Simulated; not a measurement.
# LaP: energy less free atoms and pressure against volume scale

Results calculated with an electronic-structure code, not measured. Periodic Kohn-Sham DFT of a crystal at fixed atoms, scaled to volume_scale times the given cell; pressure positive in compression, energy less spherical unpolarised free atoms, largest_vzz the field gradient of largest size among the nuclei.

The cell before it is scaled or strained (space group Fm-3m, No. 225):
```
cell vectors (Å)
   0.0000     3.0125     3.0125
   3.0125     0.0000     3.0125
   3.0125     3.0125     0.0000
atoms (fractions of the cell vectors)
La  0.00000  0.00000  0.00000
P   0.50000  0.50000  0.50000
```

Settings of every row: method all-electron LAPW; functional PBE; relativity scalar; k mesh 10x10x10; filling fermi-dirac; smearing width 0.03 eV; basis error target 1 meV/atom; nucleus gaussian.

Atom start moment: 0 on all atoms.

Limits: no spin-orbit coupling on heavy atoms.

| row | volume scale | V (Å³/atom) | energy less free atoms (eV/atom) | pressure (GPa) |
| --- | --- | --- | --- | --- |
| 1 | 0.96 | 26.245 | -6.6723 | 4.403 |
| 2 | 0.98 | 26.792 | -6.6843 | 2.651 |
| 3 | 1 | 27.339 | ? | ? |
| 4 | 1.02 | 27.886 | -6.6916 | -0.398 |
| 5 | 1.04 | 28.432 | -6.688 | -1.716 |

Question: what energy less free atoms and pressure should row 3 give?

Worked fit of energy less free atoms. Take u = (V_r/V)^(2/3) − 1 with V_r = 27.339 Å³ an atom, which is twice the finite (Eulerian) strain; such expansions in the strain, on which the Birch-Murnaghan equation of state is built, carry the rest volume and the bulk modulus. The shown rows have u = 0.0276, 0.01357, -0.01312, -0.0258. Least squares give energy less free atoms = −6.69055 + 0.2681 × u + 14.23 × u² eV/atom; a straight line predicts inner rows, each left out in turn, worse (root mean square 0.0059 against 3.5e-05 eV/atom). All shown rows lie on it to the printed digit. Its lowest point lies at u = -0.0094, or V = 27.73 Å³ an atom, and the curvature there gives the bulk modulus at fixed shape and fractions, B = (4/9)(1 + u)² E″(u)/V = 71.7 GPa. The withheld row has u = 0, so the fit gives −6.69055 + 0.2681 × (0) + 14.23 × (0)² = -6.6905 eV/atom.

The calculation gave -6.6905 eV/atom. The fit meets it to the printed digit.

Worked fit of pressure. Take u = (V_r/V)^(2/3) − 1 with V_r = 27.339 Å³ an atom, which is twice the finite (Eulerian) strain; such expansions in the strain, on which the Birch-Murnaghan equation of state is built, carry the rest volume and the bulk modulus. The shown rows have u = 0.0276, 0.01357, -0.01312, -0.0258. Least squares give pressure = 1.0543 + 114.118 × u + 261.3 × u² GPa; a straight line predicts inner rows, each left out in turn, worse (root mean square 0.11 against 6.3e-05 GPa). All shown rows lie on it to the printed digit. The pressure vanishes at u = -0.0094, or V = 27.73 Å³ an atom, and there the bulk modulus at fixed shape and fractions is B = −V dP/dV = (2/3)(1 + u) dP/du = 72.1 GPa. The withheld row has u = 0, so the fit gives 1.0543 + 114.118 × (0) + 261.3 × (0)² = 1.054 GPa.

The calculation gave 1.055 GPa. The fit lies 0.001 GPa (0.016 % of the column's range) below it, one unit of the last digit.

Cost: 5 timed runs behind this (inputs of 2 atoms) took 8.3 to 19 s of wall time each (median 8.4 s), on one thread of Arm Neoverse V1. Launch command: `dft run input.yaml --threads 1 --pin off --max-ram 2048MiB --backend cpu --events-out ev --progress --plain --runs-dir out`. The hosts were shared with other jobs. The program was a development build.
